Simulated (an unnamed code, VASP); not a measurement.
# AlPt3 in VASP and in the unnamed code

File INCAR:

```
PREC = Accurate
ENCUT = 520
EDIFF = 1E-7
ISMEAR = -1
SIGMA = 0.05
LREAL = False
LASPH = True
NELM = 60
ALGO = Normal
ISIF = 2
LWAVE = False
LCHARG = False
GGA = PE
NBANDS = 24
```

KPOINTS

```
regular mesh
0
Gamma
  7 7 7
```

Contents of POSCAR:

```
AlPt3
1.0
    3.8899317400      0.0000000000      0.0000000000
    0.0000000000      3.8899317400      0.0000000000
    0.0000000000      0.0000000000      3.8899317400
Pt Al
3 1
Direct
    0.5000000000      0.0000000000      0.5000000000
    0.5000000000      0.5000000000      0.0000000000
    0.0000000000      0.5000000000      0.5000000000
    0.0000000000      0.0000000000      0.0000000000
```

Contents of input.yaml:

```yaml
crystal:
  lattice:
    - [3.88993174, 0.0, 0.0]
    - [0.0, 3.88993174, 0.0]
    - [0.0, 0.0, 3.88993174]
  atoms:
    - { symbol: Pt, position: [0.5, 0.0, 0.5] }
    - { symbol: Pt, position: [0.5, 0.5, 0.0] }
    - { symbol: Pt, position: [0.0, 0.5, 0.5] }
    - { symbol: Al, position: [0.0, 0.0, 0.0] }
hamiltonian:
  xc: pbe
  pseudopotentials: { kind: paw }
kpoints:
  mp_grid: { grid: [7, 7, 7] }
scf:
  occupations: { method: fermi_dirac, width: 0.05 }
output:
  forces: true
  stress: true
  eigenvalues: true
  write_density: true
  write_potential: true
  elf: true
  volumetric_format: npy
```

The cell comes from a database or a generator and needn't be the stable form of this composition.

Alike in both runs: task single point; functional PBE; k mesh 7 × 7 × 7; occupations fermi-dirac, width 0.05 eV; no spin polarisation.

|  | VASP | unnamed code |
| --- | --- | --- |
| version | VASP 6.6.1 | unnamed code |
| potentials or method | VASP PAW PBE potentials, release 64 (Pt, Al) | unnamed-code PAW |
| plane-wave cutoff (eV) | 520 | 420 |
| valence electrons in the cell | 33 | 57 |

The unnamed code gave:

| Property | Result |
| --- | --- |
| gap on the k mesh at the Fermi level (eV) | none |
| pressure (GPa) | 5.4 |

**Question.** Estimate VASP's values.

**Answer.** gap on the k mesh at the Fermi level (eV): none; pressure (GPa): 5.0.

A gap of «none» marks a metal or a gap that the smearing closes. The two sets of potentials don't hold the same shells in valence.

Spin-orbit coupling is left out, which matters for the levels of Pt.

Time and hardware:

- unnamed code: 1.3 s of wall time on 2 threads of an Arm Neoverse V2, started by `dft run input.yaml --threads 2 --pin off --max-ram 5120MiB --backend cpu --events-out ev --progress --plain --runs-dir out`.

Each run was timed once on a host shared with other jobs, which can slow it. A run may also have computed things that aren't shown. The unnamed code was a development build. These times show the scale of the cost.
